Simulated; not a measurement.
CdO with Pb replacing Cd: Gradients around a point defect

Defect: Pb replacing Cd, neutral cell, 54 atoms; a supercell of CdO (rock salt type, Fm-3m) built from an entry of the Crystallography Open Database (COD), with all atoms left at the host's positions.

Space group Fm-3m (No. 225); a = 14.0970 Å.

```
site  Wyckoff  site symmetry       x       y       z
  Pb       4a           m-3m  0.0000  0.0000  0.0000
 Cd2      48h           m.m2  0.1667  0.1667  0.0000
 Cd5      32f            .3m  0.3333  0.1667  0.1667
Cd15      24e           4m.m  0.5000  0.5000  0.3333
 O28      32f            .3m  0.1667  0.1667  0.1667
 O30      24e           4m.m  0.5000  0.5000  0.1667
 O32      48i           m.m2  0.5000  0.3333  0.3333
 O41       4b           m-3m  0.5000  0.5000  0.5000
```

One atom of each set is listed; the run and its k-mesh use a cell of 54 atoms with edges of 9.97, 9.97, 9.97 Å.

Level of theory: DFT, PBE, plane waves and PAW, scalar-relativistic, 420 eV cutoff, Γ-centred 3×3×3 k-points, Fermi–Dirac smearing 0.01 eV.

Conventions: |V_zz| ≥ |V_yy| ≥ |V_xx|, η = (V_xx − V_yy)/V_zz, C_Q = eQV_zz/h.

Moments used: Q(17O) = -25.58 mb. A dash for C_Q marks nuclei without such a moment.

**Question.** List the sites by distance from the defect with their parameters.

**Answer.** The run is not spin-polarised.

```csv
site,atoms alike,distance (Å),to the next image (Å),V_zz (10²¹ V/m²),η,C_Q (MHz)
Pb,1,0.00,9.97,0.00,–,–
O30,6,2.35,8.47,0.45,0.00,-0.278
Cd2,12,3.32,6.65,-0.68,0.11,–
O28,8,4.07,7.05,0.15,0.00,-0.091
Cd15,6,4.70,7.43,0.69,0.00,–
O32,12,5.25,5.25,0.11,0.46,-0.069
Cd5,8,5.76,5.76,0.029,0.00,–
O41,1,7.05,7.05,0.00,–,0
```

In the pure host every site is cubic and has no gradient, so all of these come from the defect and its images; values under about 0.05 can also be numerical noise.

The impurity has 6 O at 2.35 Å.

The defect repeats with the cell of 54 atoms, so it feels its images. O32, Cd5 and O41 lie about as near to a second image as to the first, so V_zz and η there (zeros too) aren't those beside a lone defect. Without spin–orbit coupling the gradients at and beside Pb can be off by some per cent, at some sites by far more. With a gap of 0.5 eV on this mesh, small gradients can still move by 0.1 × 10²¹ V/m² or more as the k-mesh gets denser. The cell keeps the host's lattice, and with the defect in it the PBE pressure is 8 GPa. The neighbours have not yet relaxed around the defect (largest force 0.42 eV/Å), and relaxing can change the values around it severalfold.

Time and hardware: the run behind this (54 atoms in its input) needed 53 s on 4 threads of Intel Xeon Platinum 8175M (Skylake/Cascade Lake). Command: `dft run input.yaml --threads 4 --pin off --max-ram 8192MiB --backend cpu --events-out ev --progress --plain --runs-dir out`. The machine was shared with other jobs. The program was a development build.
